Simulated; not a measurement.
HfS2:

```
Hf S
1.0
     3.63966    0.00000    0.00000
    -1.81983    3.15204    0.00000
     0.00000    0.00000    6.05556
Hf S
1 2
Direct
  0.00000 0.00000 0.00000
  0.33333 0.66667 0.23605
  0.66667 0.33333 0.76395
```

The cell is a database's computed one.

* Program: an electronic-structure code
* Task: relaxation of cell and atoms
* Functional: PBE
* Potentials or basis: built-in PAW
* Cutoff: 420 eV (not typed: the program's choice for these potentials)
* k mesh: 8 × 8 × 5
* Occupations: fermi-dirac, width 0.05 eV
* Spin: no spin polarisation

At the start: volume 23.16 Å³/atom.

How do energy, volume and symmetry change on relaxing?

It ends after 12 steps and the volume is 26.40 Å³/atom (+14.0 %); space group P-3m1 (No. 164, to 0.05 Å).

Step by step:
| step | energy change (eV) | largest force (eV/Å) | volume (Å³) |
| --- | --- | --- | --- |
| 1 | 0.0000 | 0.2161 | 69.47 |
| 2 | -0.0112 | 0.1766 | 72.03 |
| 3 | -0.0171 | 0.0009 | 73.60 |
| 4 | -0.0207 | 0.0553 | 74.77 |
| 5 | -0.0218 | 0.0313 | 75.97 |
| 6 | -0.0221 | 0.0006 | 76.71 |
| 7 | -0.0221 | 0.0023 | 77.20 |
| 8 | -0.0240 | 0.0014 | 77.20 |
| 9 | -0.0242 | 0.0023 | 78.15 |
| 10 | -0.0242 | 0.0034 | 78.98 |
| 11 | -0.0241 | 0.0011 | 79.20 |
| 12 | -0.0244 | 0.0012 | 79.20 |

Final structure:
```xyz
3
Lattice="3.6522 0.0000 0.0000 -1.8261 3.1629 0.0000 0.0000 0.0000 6.8565" Properties=species:S:1:pos:R:3 pbc="T T T"
Hf    0.0000    0.0000    0.0000
S     0.0000    2.1086    1.4463
S     1.8261    1.0543    5.4102
```

Caveat: the plane-wave basis is chosen anew once the cell has moved, so the energies of steps on either side of that aren't comparable; this functional lacks dispersion, which binds the layers, so the pressure and a relaxed spacing across them are unreliable.

The PBE cell relaxation behind this (3 atoms in its input) took 88 s of wall time on 2 threads of Intel Xeon at 2.5 GHz (Skylake/Cascade Lake), with a peak memory of 0.42 GiB. Command: `dft run input.yaml --threads 2 --pin off --max-ram 5632MiB --backend cpu --events-out ev --progress --plain --runs-dir out`. The host was shared, so the time is rough. The program was a development build.
